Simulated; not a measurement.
# CsI: optics inputs, tried as typed, part 2 of 2

Aim: run 4 optics inputs for CsI as typed, and read from each log whether it ends well.

Plane waves, PAW; the settings change from run to run, as each input shows; no spin-orbit coupling unless a run is so named. Earlier steps stand in the parts before.

### Step 5. Run 4

input.yaml

```yaml
crystal:
  lattice:
    - [4.6080833777, 0.0, 0.0]
    - [0.0, 4.6080833777, 0.0]
    - [0.0, 0.0, 4.6080833777]
  atoms:
    - { symbol: Cs, position: [0.0, 0.0, 0.0] }
    - { symbol: I, position: [0.5, 0.5, 0.5] }
kpoints:
  mp_grid: { grid: [4, 4, 4] }
hamiltonian:
  xc: pbesol
scf:
  occupations: { method: fixed }
output:
  optics:
    e_range: [0, 10]
    de: 0.05
    sigma: 0.4
    scissors: 0
    scheme: fermi_dirac
    bands: { spectra_wanted_up_to: 10 }
```

On the command line:

```bash
$ dft run input.yaml --threads 4 --pin off --max-ram 3686MiB --backend cpu --events-out ev --progress --plain --runs-dir out
```

Standard output:

```text
Warning: RAYON_NUM_THREADS=4 ignored (pool sized by the plan → 4); use --threads N
Engine: dft, aarch64-unknown-linux-gnu
Pseudopotentials: kind: paw
Pseudopotential: Cs, paw, valence charge 9, recommended cutoff 420 eV (normal), Cs.paw
Pseudopotential: I, paw, valence charge 17, recommended cutoff 420 eV (normal), I.paw
Functional definition: PBEsol
  exchange = pbesol_x
  correlation = pbesol_c
Crystal: 2 atoms, lattice volume = 97.850 Å³
Basis set: ecut = 420 eV, 1935 PW (Γ)
Bands: 17, of which v1, the nominal top of the filled ones, is band 13 counted from 1 (12 counted from 0)
Symmetry: 48 space group operations
Space group: Pm-3m (ITA 221), of the structure as read, at distance tolerance 4.6e-5 Å
k-points: 10 of 64
Non-local potential: Cs, projectors of the file, l = 0: 3, l = 1: 2, l = 2: 2, l = 3: 2
Non-local potential: I, projectors of the file, l = 0: 2, l = 1: 2, l = 2: 2, l = 3: 2
PAW form: soft (Blöchl's): semilocal exchange-correlation on the pseudo side does not see the compensation charge
PAW frozen core: Cs, regenerated for the run's functional, and the local potential with it (the file was generated under x = pbe(κ = 0.804, μ = 0.2195149727645171), c = pbe(β = 0.06672455060314922))
PAW frozen core: I, regenerated for the run's functional, and the local potential with it (the file was generated under x = pbe(κ = 0.804, μ = 0.2195149727645171), c = pbe(β = 0.06672455060314922))
PAW one-centre angular grid: Cs, 194 points (default); XC on 64 Gauss nodes
PAW one-centre angular grid: I, 590 points (default); XC on 64 Gauss nodes
Initial density: superposition of atomic densities (neutral atoms: chi_scale 0, normalization atom), corrected by the library's trained network
Initial wavefunctions: pseudopotential atomic-orbital guess
Functional: x = pbesol(κ = 0.804, μ = 0.12345679012345678), c = pbesol(β = 0.046)
SCF iter   1: F=—  HF=-13021.154530 eV  |F-HF|=—  |Δ(HF+E_count)|=         —  Δρ=1.51e-3  dr2=2.58e-3  ethr=1.77e-3  ⟨swp⟩=5.8  Hψ=799  notcnv=0  defer=13
preconditioner: auto → Resta (q_TF=auto, 2.188 Å⁻¹)  ε∞=2.7  [insulator: Δε(μ)=3.624 eV  Ē_g=10.726 eV  n_scr=18 (ndim 8)  ℏωp=14.0 eV  f_vac=0.030  ε∞_Penn≈2.7]
SCF iter   2: F=—  HF=-13021.154679 eV  |F-HF|=—  |Δ(HF+E_count)|=   1.48e-4  Δρ=8.26e-4  dr2=6.92e-4  ethr=9.94e-6  ⟨swp⟩=3.6  Hψ=414  notcnv=0  defer=19
SCF iter   3: F=—  HF=-13021.155130 eV  |F-HF|=—  |Δ(HF+E_count)|=   4.52e-4  Δρ=1.75e-4  dr2=3.54e-5  ethr=2.66e-6  ⟨swp⟩=2.1  Hψ=263  notcnv=0  defer=18
SCF iter   4: F=—  HF=-13021.155178 eV  |F-HF|=—  |Δ(HF+E_count)|=   4.71e-5  Δρ=2.33e-5  dr2=5.17e-7  ethr=1.36e-7  ⟨swp⟩=2.0  Hψ=257  notcnv=0  defer=18
SCF iter   5: F=—  HF=-13021.155174 eV  |F-HF|=—  |Δ(HF+E_count)|=   3.77e-6  Δρ=8.53e-6  dr2=6.13e-8  ethr=1.99e-9  ⟨swp⟩=2.0  Hψ=300  notcnv=0  defer=16
SCF iter   6: F=—  HF=-13021.155174 eV  |F-HF|=—  |Δ(HF+E_count)|=   5.29e-9  Δρ=1.04e-6  dr2=1.46e-9  ethr=2.36e-10  ⟨swp⟩=2.0  Hψ=300  notcnv=0  defer=16
SCF iter   7: F=—  HF=-13021.155174 eV  |F-HF|=—  |Δ(HF+E_count)|=   4.41e-9  Δρ=2.20e-7  dr2=6.04e-11  ethr=5.61e-12  ⟨swp⟩=2.0  Hψ=239  notcnv=0  defer=16
SCF iter   8: F=-13021.155174 eV  HF=-13021.155174 eV  |F-HF|=1.09e-11  |Δ(HF+E_count)|=  1.67e-10  Δρ=5.50e-8  dr2=2.21e-12  ethr=1.00e-12  ⟨swp⟩=7.4  Hψ=789  notcnv=0
SCF 1 converged in 8 iterations: F = -13021.155174 eV  dr2 = 2.21e-12
NSCF: frozen V_eff on 10 k-points
Optics k sum: 0 of 10 k-points
[...]
output.optics: what the bands over the 37 summed would add to eps1, eps2 and the energy-loss function is held between a lower and an upper bound (7 Lanczos steps). eps1, eps2 and their loss function (loss_summed_bands) are given on every row as the summed bands alone make them. Along an axis, on a row where the two bounds hold the loss function to about 1 % of the greater of itself and 0.5 % of |1/eps|, its cell (loss_completed) is given, with the completed eps1 and eps2 that it is formed of (a cell that is left empty reads nan in the table and null in the record). The two bounds hold it so along every axis on all 201 rows up to 10.000 eV. The run works to bound the rows up to 10.000 eV and no higher ones: a peak of the loss function over that energy may be left empty with no warning. To have the run work for it, set output.optics.bands.spectra_wanted_up_to to a higher energy. perfect_screening_sum, loss_f_sum_n_eff and, beside carriers, perfect_screening_limit are those of loss_summed_bands: over the bounded function the two sums would run over rows that are not all bounded, and lack what the bands left out lay past the top of the energy grid. Bounded is said of the bands left out alone, which are those that the basis at basis.ecutwfc holds: it says nothing of that cutoff, of the k-point mesh, of what the sum inside its cells errs by (eps2_relative_error), of the factors of all_electron_strengths, nor of how far the SCF is converged. The bands left out are taken at the k-points, and what their mean over the points' cells stands off that by is in neither bound: the run's estimate of it, which the test of a row counts in, is 0.03 % of |eps| at the most among the values given; where the mean stood off by over 0.5 % the points' spread read 0.1 to 3 times that
SCF converged after 8 iterations
Free energy (F): -13021.155174 eV
Harris-Foulkes:  -13021.155174 eV  (|F-HF|=1.09e-11)
Internal energy: -13021.155174 eV  (E = F + TS)
E sigma→0 (E₀):  -13021.155174 eV
Fermi energy:    3.625633 eV
--- Per-component energies (eV) ---
  E_band       = -443.062221
  E_kinetic    = 331.580346
  E_local      = -2480.665670  (includes V_loc(G=0)·N_el)
  E_nonlocal   = -57.137135
  E_hartree    = 1229.041868
  E_xc         = -300.092279
  E_vxc        = -254.893380  (∫ρ·V_xc dr)
  E_paw        = -9720.786812  (= ΣΔE_a)
  E_vpaw       = -440.030197  (= ΣTr[D̂ρ^β])
  E_aug_tail   = 0.000007  (compensation charges beyond the density's cutoff)
  E_ewald      = -2023.651801
  E_core_change = 0.556302  (= ΣΔE_core)
  E_smearing   = -0.000000  (= −TS)
  E_closure    = 0.000000  (closes the sum)
  Σ components = -13021.155174   (vs F -13021.155174, Δ=0.00e0)
--- Band table (eV; the first three rows and the last of 10) ---
  k-point 0: bands = ["-39.2214", "-39.2214", "-39.2214", "-39.2201", "-39.2201", "-16.7595", "-7.0273", "-3.4422", "-3.4422", "-3.4422", "3.5340", "3.5340", "3.5340", "7.2567", "7.7644", "7.7644", "11.3319"]
  k-point 1: bands = ["-39.2214", "-39.2214", "-39.2214", "-39.2201", "-39.2200", "-16.7484", "-7.0291", "-3.5200", "-3.4130", "-3.4130", "2.7010", "3.4675", "3.4675", "8.1217", "8.3834", "8.9529", "11.1938"]
  k-point 2: bands = ["-39.2214", "-39.2214", "-39.2214", "-39.2201", "-39.2199", "-16.7373", "-7.0335", "-3.5836", "-3.3832", "-3.3832", "2.0988", "3.3979", "3.3979", "8.7660", "9.8620", "10.1545", "10.2719"]
  k-point 9: bands = ["-39.2215", "-39.2215", "-39.2215", "-39.2199", "-39.2199", "-16.6983", "-6.7717", "-3.6816", "-3.6816", "-3.6816", "2.3649", "2.3649", "2.3649", "10.6083", "10.6083", "10.6083", "11.3235"]
```

It took 4.2 s on 4 threads of Arm Neoverse V2, shared host; peak memory 0.52 GiB.

From the head of optics.tsv:

```
# eps_inf(xx yy zz) = 3.775875 3.775875 3.775875
# eps_inf_bands = all
# eps_inf_summed_bands(xx yy zz) = 3.718787 3.718787 3.718787
# eps_inf_completed(xx yy zz) = 3.775875 3.775875 3.775875
# eps2_relative_error = 0.0021
# eps_inf_relative_error = 0.0042
# f_sum_n_eff(xx yy zz) = 16.287002 16.287002 16.287002 of n_electrons = 26.000000
# n_bands = 37
# n_bands_set_by = photon_energy
# valid_up_to_ev = 13.052506
# least_direct_gap_ev = 3.722774e0 at k(fractional) = 0.000000 0.000000 0.000000, k_point = 0, channel = 0, bands = 12 13 (counted from 0)
```

The dielectric function from optics.tsv (isotropic), one row in 11:

```tsv
E (eV)	ε₂ xx	ε₁ xx
1.85	0.01	3.98
2.40	0.03	4.21
2.95	0.12	4.59
3.50	0.39	5.14
4.05	1.09	5.79
4.60	2.41	6.18
5.15	4.15	5.64
5.70	5.19	4.00
6.25	5.09	2.44
6.80	4.70	1.44
7.35	4.17	0.40
7.90	3.01	-0.23
8.45	1.96	0.00
9.00	1.48	0.55
9.55	1.42	1.00
```

Tallest peaks of ε₂: 5.3 at 5.90 eV.

### Step 6. Summary

What follows sums up all 2 parts.

```tsv
run	settings	ended	result	fault	time
1	LDA, 6×6×6, gaussian width 5 eV, scissors 0.6 eV	converged	ε∞ 4.09; tallest peak of ε₂: 2.5 at 8.40 eV	a broadening of 5 eV washes out every line	8.9 s
2	PBE, 4×4×4, fermi-dirac width 0.25 eV, scissors 2.5 eV	converged	ε∞ 3.01; tallest peak of ε₂: no peak	the energy step is wider than the whole range	5.7 s
3	PBEsol, 4×4×4, gaussian width 0.4 eV, scissors 2.5 eV	converged	ε∞ 3.06; tallest peak of ε₂: 6.5 at 8.10 eV		5.5 s
4	PBEsol, 4×4×4, fermi-dirac width 0.4 eV, scissors 0 eV	converged	ε∞ 3.78; tallest peak of ε₂: 5.3 at 5.90 eV		4.2 s
```

In words: 4 converged. Among the runs without a faulty setting ε∞ spans 3.06 (PBEsol, scissors 2.5 eV) to 3.78 (PBEsol, scissors 0 eV); the larger shift screens less. These values shouldn't be quoted for the material: the settings weren't chosen for accuracy.
